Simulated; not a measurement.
## Calculated 17O NMR of the central transition for Lu6WO12

Cell: a computed structure from the Materials Project (it need not be an observed phase).

```cif
data_Lu6WO12
_symmetry_space_group_name_H-M 'R-3:H'
_symmetry_Int_Tables_number 148
_cell_length_a 9.5280
_cell_length_b 9.5280
_cell_length_c 9.0521
_cell_angle_alpha 90.000
_cell_angle_beta 90.000
_cell_angle_gamma 120.000
loop_
_atom_site_label
_atom_site_type_symbol
_atom_site_symmetry_multiplicity
_atom_site_Wyckoff_symbol
_atom_site_fract_x
_atom_site_fract_y
_atom_site_fract_z
Lu Lu 18 f 0.0382 0.7857 0.6418
W W 3 a 0.0000 0.0000 0.0000
O8 O 18 f 0.6336 0.4853 0.4490
O10 O 18 f 0.8089 0.7795 0.6021
```

One atom of each set is listed; the run and its k-mesh use a cell of 19 atoms with edges of 6.27, 6.27, 6.27 Å.

All values are calculated (DFT, r2SCAN, plane waves and PAW, scalar-relativistic, 500 eV cutoff, Γ-centred 4×4×4 k-points, Fermi–Dirac smearing 0.02 eV), not measured.

17O has I = 5/2 and Q = -25.58 mb (Pyykkö 2018); at 16.4 T its Larmor frequency is ν₀ = 94.7 MHz. Only the quadrupole interaction is simulated: positions count from each site's isotropic chemical shift, and J coupling is left out, as are shift anisotropy and dipolar coupling, which fast spinning averages.

(1) Give C_Q, η, the quadrupolar product P_Q = |C_Q|(1 + η²/3)^½, the second-order isotropic shift and the breadth of the pattern (fast magic-angle spinning) for each O site.

Results:

(1) 

```tsv
site	first shell	C_Q (MHz)	η	P_Q (MHz)	δ_QIS (ppm)	breadth (kHz)
O8	1 W at 1.94 Å, 2 Lu at 2.28–2.32 Å; also 1 Lu at 2.68 Å	0.641	0.92	0.727	-0.353	0.0744
O10	4 Lu at 2.12–2.22 Å	-1.45	0.87	1.63	-1.77	0.376
```

δ_QIS = −(ν_Q²/30ν₀²)[I(I+1) − 3/4](1 + η²/3) × 10⁶ ppm with ν_Q = 3|C_Q|/[2I(2I−1)]; it falls as 1/B₀² in ppm, and the breadth as 1/B₀ in kHz.

The largest force is 0.4 eV/Å, so the atoms aren't at the calculated equilibrium and relaxing them would move these values. Without spin–orbit coupling the gradients at and beside Lu and W can be off by some per cent, at some sites by more.

The run behind this (19 atoms in its input) took 88 s of wall time on one thread of Intel Xeon Platinum 8259CL (Skylake/Cascade Lake). The command was `dft run input.yaml --threads 1 --pin off --max-ram 2560MiB --backend cpu --events-out ev --progress --plain --runs-dir out`. The host was shared, so the time is rough. The program was a development build.
